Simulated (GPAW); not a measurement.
ZnSnO3:

```
CELL_PARAMETERS angstrom
2.67545 1.54467 4.74148
-2.67545 1.54467 4.74148
0.00000 -3.08934 4.74148
ATOMIC_POSITIONS crystal
Sn 0.50184 0.50184 0.50184
Sn 0.00184 0.00184 0.00184
Zn 0.78407 0.78407 0.78407
Zn 0.28407 0.28407 0.28407
O 0.39277 0.10711 0.71281
O 0.71281 0.39277 0.10711
O 0.10711 0.71281 0.39277
O 0.21281 0.60711 0.89277
O 0.60711 0.89277 0.21281
O 0.89277 0.21281 0.60711
```

The cell comes from a database or a generator and needn't be the stable form of this composition.

Base run:

* Program: GPAW 26.7.0
* Functional: LDA
* Potentials or basis: the program's PAW data sets (release 1.2.1) made for this functional
* Cutoff: 800 eV
* Basis: pw
* k mesh: 4 × 4 × 4
* Occupations: fermi-dirac, width 0.05 eV
* Spin: no spin polarisation

Its results: band gap on the k mesh 0.99 eV, direct; pressure -13.9 GPa; largest force 0.107 eV/Å.

Question: The run is repeated on the same cell with these changes: functional from LDA to PBEsol; potentials or basis from the program's PAW data sets (release 1.2.1) made for this functional to PAW data sets generated in the run's folder for this functional. What comes out?

Answer: Band gap on the k mesh 1.00 eV, direct; pressure -8.0 GPa; largest force 0.076 eV/Å.

Caveats: spin-orbit coupling is left out, which moves the levels of the heavy elements.

Wall times with 10 atoms in the input: PBEsol band structure, 23 min; LDA band structure, 23 min. They ran on one thread of Intel Xeon at 2.7 GHz. Each time covers all that its run computed. The hosts were shared with other jobs, which can slow a run.
